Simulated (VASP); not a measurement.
The system is AlGaN2.

```xyz
4
Lattice="3.1453 0.0000 0.0000 -1.5726 2.7239 0.0000 0.0000 0.0000 5.0969" Properties=species:S:1:pos:R:3 pbc="T T T"
Ga    1.5726    0.9080    2.5340
Al    0.0000    0.0000    5.0931
N     0.0000    0.0000    3.2017
N     1.5726    0.9080    0.5699
```

The cell comes from a database or a generator and needn't be the stable form of this composition.

Base run:

| Property | Result |
| --- | --- |
| Program | VASP 6.6.1 |
| Functional | LDA |
| Potentials or basis | VASP PAW LDA potentials, release 64 (Ga_d, Al, N) |
| Cutoff | 520 eV |
| k mesh | 10 × 10 × 6 |
| Occupations | gaussian, width 0.02 eV |
| Spin | no spin polarisation |

Its results: band gap on the k mesh 2.90 eV, direct; pressure -4.2 GPa; largest force 0.153 eV/Å.

Q: The run is repeated on the same cell with these changes: functional from LDA to r2SCAN; potentials or basis from VASP PAW LDA potentials, release 64 (Ga_d, Al, N) to VASP PAW PBE potentials, release 64 (Ga_d, Al, N). What comes out?

A: Band gap on the k mesh 3.38 eV, direct; pressure 0.0 GPa; largest force 0.025 eV/Å.

Caveats: the PAW data sets were made with another functional, which shifts forces and pressure a little (some runs).

Wall times with 4 atoms in the input: LDA band structure, 48 s; r2SCAN band structure, 3.6 min. They ran on one MPI rank of Intel Xeon Platinum 8488C (Sapphire Rapids). Launch command: `mpirun -np 1 vasp_std > vasp.out`. Each time covers all that its run computed. The hosts were shared, so the times are rough.
